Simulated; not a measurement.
# PdPt: the effect of dispersion

Crystal: PdPt.

```xyz
2
Lattice="1.3834 0.7987 4.5604 -1.3834 0.7987 4.5604 0.0000 -1.5974 4.5604" Properties=species:S:1:pos:R:3 pbc="T T T"
Pt    0.0000    0.0000    6.8406
Pd    0.0000    0.0000    0.0000
```

The cell comes from a database or a generator and needn't be the stable form of this composition.

Alike in all runs:

* Program: an electronic-structure code
* Task: relaxation of cell and atoms
* Functional: PBEsol
* Potentials or basis: built-in PAW
* Cutoff: 420 eV (not typed: the program's choice for these potentials)
* k mesh: 11 × 11 × 11
* Occupations: fermi-dirac, width 0.05 eV
* Spin: no spin polarisation

Each run relaxes the cell or the atoms first.

```tsv
dispersion	relaxed volume (Å³/atom)	relaxed volume (Å³/atom)
none	14.74	14.74
D3(BJ)	14.30	14.30
D4	?	?
```

Task: What does the run with dispersion D4 give?

Result: Relaxed volume 14.52 Å³/atom; relaxed volume 14.52 Å³/atom.

Caveats: the plane-wave basis is chosen anew once the cell has moved, so the energies of steps on either side of that aren't comparable; the PAW data sets come from PBE, with cores solved anew for the run's functional, which leaves a small shift of forces and pressure; pairwise dispersion overbinds metals, which lowers pressure and volume (some runs).

Wall time of the runs with 2 atoms in the input: PBEsol cell relaxation, 17 s; PBEsol+D3(BJ) cell relaxation, 19 s; PBEsol+D4 cell relaxation, 20 s. They ran on 2 threads of Arm Neoverse V1. Each time covers all that its run computed. The hosts were shared with other jobs. The program was a development build.
